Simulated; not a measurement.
## One atom moved along a line in AlGaP$_{2}$

All numbers below come from DFT PBE, scalar-relativistic, plane waves, PAW. Settings: plane waves to 420 eV, k-mesh 8×8×6 (Γ-centred), Gaussian smearing 0.05 eV. No spin polarisation. Energies are free energies at this smearing, counted from the undisturbed cell; pressure is positive in compression.

Reference structure (relaxed at this level; it needn't be the usual structure):

```
Al Ga P
1.0
     3.89608    0.00000    0.00000
     0.00000    3.89608    0.00000
     0.00000    0.00000    5.50200
Al Ga P
1 1 2
Cartesian
  1.9480 1.9480 2.7510
  0.0000 0.0000 0.0000
  0.0000 1.9480 1.3819
  1.9480 0.0000 4.1201
```

Atom 2 (Ga) is moved by x along the Cartesian unit vector (-0.500, -0.500, -0.707); the cell and all other atoms stay fixed.

| x (Å) | ΔE (meV/cell) | force along x on the moved atoms (eV/Å) | pressure (GPa) | gap on the mesh (eV) |
| --- | --- | --- | --- | --- |
| -0.2000 | 205.3 | 2.08 | 0.7 | 0.96 |
| -0.0667 | 22.5 | 0.68 | 0.1 | 1.45 |
| 0.0000 | 0.0 | 0.00 | 0.0 | 1.67 |
| 0.1333 | 90.5 | -1.37 | 0.3 | 1.21 |
| 0.1667 | 142.0 | -1.72 | 0.5 | 1.09 |

By symmetry 0.2000 repeats -0.2000, -0.1333 repeats 0.1333, 0.0667 repeats -0.0667 in energy, with the opposite slope along the path.

Cost: 5 runs of about 2.3 core-minutes in all, on Arm Neoverse V2 (shared hosts).